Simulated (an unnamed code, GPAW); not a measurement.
ZnCl₂: PBE in single-zeta orbitals, run from Python

These are simulated results from GPAW 26.7.0, not measurements. The cell began as a measured structure and was relaxed with r2SCAN+rVV10 in plane waves (unnamed code). All runs are without spin polarisation.

Space group R-3m (No. 166), trigonal; conventional cell a = 3.535 Å, c = 17.427 Å, 20.95 Å³ an atom. Around Zn lie 6 Cl at 2.45 Å; around Cl lie 3 Zn at 2.45 Å.

The basis is minimal: single zeta, one radial function for each shell that the log's basis lists. It describes the filled bands fairly and the empty ones poorly.

run.py reads:

```python
import json
from ase import Atoms
from gpaw import GPAW, PW, FermiDirac

atoms = Atoms(['Zn', 'Cl', 'Cl'],
              cell=[[1.76726917, 1.02033333, 5.80912318], [-1.76726917, 1.02033333, 5.80912318], [0.0, -2.04066666, 5.80912318]],
              scaled_positions=[[0.0, 0.0, 0.0], [0.255124067, 0.255124067, 0.255124067], [0.744875933, 0.744875933, 0.744875933]],
              pbc=True)
calc = GPAW(mode='lcao', basis='sz(dzp)', h=0.2, xc='PBE', kpts={'size': (6, 6, 6), 'gamma': True},
            occupations=FermiDirac(0.02), maxiter=100, legacy_gpaw=True, txt='gpaw.txt')
atoms.calc = calc
res = {'energy': atoms.get_potential_energy(force_consistent=True)}
res['electrons'] = calc.get_number_of_electrons()
res['k'] = calc.get_ibz_k_points().tolist()
res['levels'] = [calc.get_eigenvalues(kpt=i).tolist() for i in range(len(res['k']))]
points = [[0.0, 0.0, 0.0], [0.5, 0.5, 0.5], [0.812766, 0.187234, 0.5], [0.5, -0.187234, 0.187234], [0.5, 0.0, 0.0], [0.343617, -0.343617, 0.0], [0.656383, 0.0, 0.343617], [0.5, 0.0, 0.5], [0.328125, 0.458333, 0.458333]]
bands = calc.fixed_density(kpts=points, symmetry='off', txt='bands.txt')
res['points'] = [bands.get_eigenvalues(kpt=i).tolist() for i in range(len(points))]
json.dump(res, open('results.json', 'w'))
print('free energy (eV):', round(res['energy'], 5))
```

Command: `python run.py`.

The log gpaw.txt, trimmed of paths, versions and times, then the last line on the terminal. An iter line gives the energy in eV and the logarithms of the changes of orbitals (plane waves alone) and density (c: converged):

```
___ ___ ___ _ _ _
 |   |   |_  | | | |

 | | | | | . | | | |

 |__ |  _|___|_____|  26.7.0
 |___|_|

Input parameters:
  basis: sz(dzp)
  h: 0.2
  kpts: {gamma: True,
         size: (6, 6, 6)}
  maxiter: 100
  mode: lcao
  occupations: {fixmagmom: False,
                name: fermi-dirac,
                width: 0.02}
  xc: PBE

System changes: positions, numbers, cell, pbc, initial_charges, initial_magmoms

Initialize ...

species:
  Zn:
    name:    Zinc
    Z:       30.0
    valence: 12
    core:    18
    charge:  0.0  # [|e|]
    compensation charges:
      type: gauss
      rc: 0.37  # [Å]
      lmax: 2
    cutoffs:
      filter: 2.14  # [Å]
      core: 2.28  # [Å]
    projectors
    | kind |    occ | energy [eV] | rcut [Å] |

    |------|--------|-------------|----------|

    |   4s |  2.000 |      -5.977 |    1.286 |

    |   4p |  0.000 |      -1.117 |    1.270 |

    |   3d | 10.000 |     -10.142 |    1.180 |

    |    s |        |      21.234 |    1.286 |

    |    p |        |      26.095 |    1.270 |

    |    d |        |      17.070 |    1.180 |

    LCAO basis set for Zn:
      Name: sz(dzp)
      Number of radial functions: 3
      Number of spherical harmonics: 9
        l=0, rc=8.1562 Bohr: 4s-sz confined orbital
        l=1, rc=12.4062 Bohr: 4p-sz confined orbital
        l=2, rc=4.3594 Bohr: 3d-sz confined orbital
      Number of RI-basis functions 0

  Cl:
    name:    Chlorine
    Z:       17.0
    valence: 7
    core:    10
    charge:  0.0  # [|e|]
    compensation charges:
      type: gauss
      rc: 0.25  # [Å]
      lmax: 2
    cutoffs:
      filter: 1.40  # [Å]
      core: 1.49  # [Å]
    projectors
    | kind |    occ | energy [eV] | rcut [Å] |

    |------|--------|-------------|----------|

    |   3s |  2.000 |     -20.689 |    0.794 |

    |   3p |  5.000 |      -8.594 |    0.794 |

    |    s |        |       6.523 |    0.794 |

    |    p |        |      18.617 |    0.794 |

    |    d |        |       0.000 |    0.794 |

    LCAO basis set for Cl:
      Name: sz(dzp)
      Number of radial functions: 2
      Number of spherical harmonics: 4
        l=0, rc=5.1719 Bohr: 3s-sz confined orbital
        l=1, rc=6.2656 Bohr: 3p-sz confined orbital
      Number of RI-basis functions 0

Reference energy: -73971.225444  # eV

Spin-paired calculation

Convergence criteria:
 Maximum [total energy] change in last 3 cyles: 0.0005 eV / valence electron
 Maximum integral of absolute [dens]ity change: 0.0001 electrons / valence electron
 Maximum integral of absolute [eigenst]ate change: 4e-08 eV^2 / valence electron
 Maximum number of scf [iter]ations: 100
 (Square brackets indicate name in SCF output, whereas a 'c' in
 the SCF output indicates the quantity has converged.)

Symmetries present (total): 4

  ( 1  0  0)  ( 0  1  0)  ( 0 -1  0)  (-1  0  0)
  ( 0  1  0)  ( 1  0  0)  (-1  0  0)  ( 0 -1  0)
  ( 0  0  1)  ( 0  0  1)  ( 0  0 -1)  ( 0  0 -1)

216 k-points: 6 x 6 x 6 Monkhorst-Pack grid + [1/12,1/12,1/12]
68 k-points in the irreducible part of the Brillouin zone
       k-points in crystal coordinates                weights
   0:     0.00000000    0.00000000    0.00000000          1/216
   1:     0.00000000    0.00000000    0.16666667          2/216
   2:     0.00000000    0.00000000    0.33333333          2/216
   3:     0.00000000    0.00000000    0.50000000          1/216
   4:     0.16666667   -0.16666667    0.00000000          2/216
   5:     0.16666667   -0.16666667    0.16666667          4/216
   6:     0.16666667   -0.16666667    0.33333333          4/216
   7:     0.16666667   -0.16666667    0.50000000          2/216
   8:     0.16666667    0.00000000   -0.33333333          4/216
   9:     0.16666667    0.00000000   -0.16666667          4/216
          ...
  67:     0.50000000    0.50000000    0.50000000          1/216

Wave functions: LCAO
  Diagonalizer: Serial LAPACK
  Atomic Correction: dense with blas
  Data-type: complex

Occupation numbers: Fermi-Dirac:
  width: 0.0200  # eV

Eigensolver
   LCAO using direct dense diagonalizer

Densities:
  Coarse grid: 16*16*16 grid
  Fine grid: 32*32*32 grid
  Total Charge: 0.000000

Density mixing:
  Method: separate
  Backend: msr1
  Linear mixing parameter: 0.05
  old densities: 10
  Width of damping distribution: 1.1
  Damping of long wavelength oscillations: 20

Hamiltonian:
  XC and Coulomb potentials evaluated on a 32*32*32 grid
  Using the PBE Exchange-Correlation functional
  Interpolation: tri-quintic (5. degree polynomial)
  Poisson solver: FastPoissonSolver using
    Stencil: 12*3+1=37 point O(h^6) finite-difference Laplacian
    FFT axes: [np.int64(0), np.int64(1), np.int64(2)]
    FST axes: []

XC parameters: PBE with 2 nearest neighbor stencil

Total number of cores used: 1

Number of atoms: 3
Number of atomic orbitals: 17
Number of bands in calculation: 17
Number of valence electrons: 26
Bands to converge: occupied
Positions:
   0 Zn     0.000000    0.000000    0.000000    ( 0.0000,  0.0000,  0.0000)
   1 Cl    -0.000000    0.000000    4.446141    ( 0.0000,  0.0000,  0.0000)
   2 Cl     0.000000    0.000000   12.981228    ( 0.0000,  0.0000,  0.0000)

Unit cell:
           periodic     x           y           z      points  spacing
  1. axis:    yes    1.767269    1.020333    5.809123    16     0.1884
  2. axis:    yes   -1.767269    1.020333    5.809123    16     0.1884
  3. axis:    yes    0.000000   -2.040667    5.809123    16     0.1884

  Lengths:   6.157129   6.157129   6.157129
  Angles:   33.360237  33.360237  33.360237

Effective grid spacing dv^(1/3) = 0.2485

iter:   1    -3.752012        c
iter:   2    -3.673109        c -1.29
iter:   3    -3.249984        c -1.32
iter:   4    -3.241090        c -2.11
iter:   5    -3.239853c       c -2.50
iter:   6    -3.239815c       c -3.42
iter:   7    -3.239811c       c -3.85
iter:   8    -3.239811c       c -5.12c

Converged after 8 iterations.

Energy contributions relative to reference atoms: (reference = -73971.225444)

Kinetic:        +56.846155
Potential:      -50.407967
External:        +0.000000
XC:             -14.235568
Entropy (-ST):   -0.000000
Local:           +4.557568
SIC:             +0.000000
--------------------------
Free energy:     -3.239811
Extrapolated:    -3.239811

Showing only first 2 kpts
 Kpt  Band  Eigenvalues  Occupancy
  0    11      1.84856    2.00000
  0    12      1.84900    2.00000
  0    13      6.05622    0.00000
  0    14      9.35495    0.00000

  1    11      1.67127    2.00000
  1    12      1.80444    2.00000
  1    13      6.89300    0.00000
  1    14     10.30990    0.00000

Fermi level: 4.42786

Gap: 4.129 eV
Transition (v -> c):
  (s=0, k=67, n=12, [0.50, 0.50, 0.50]) -> (s=0, k=0, n=13, [0.00, 0.00, 0.00])
Direct/indirect transitions are different
Direct gap: 4.207 eV
Transition at: (s=0, k=0, n=12, [0.00, 0.00, 0.00])

free energy (eV): -3.23981
```

The gap in the log is over the mesh alone; results.json adds the listed points. PBE in single-zeta orbitals gives a gap of 4.13 eV. On the same cell, plane-wave PBE (unnamed code, 8×8×8 k points and the special points) gives a gap of 4.30 eV and r2SCAN a gap of 4.99 eV; on shared hosts these took about 3.1 and 7.6 core-seconds on the 3-atom cell. Semilocal gaps usually lie below measured ones.
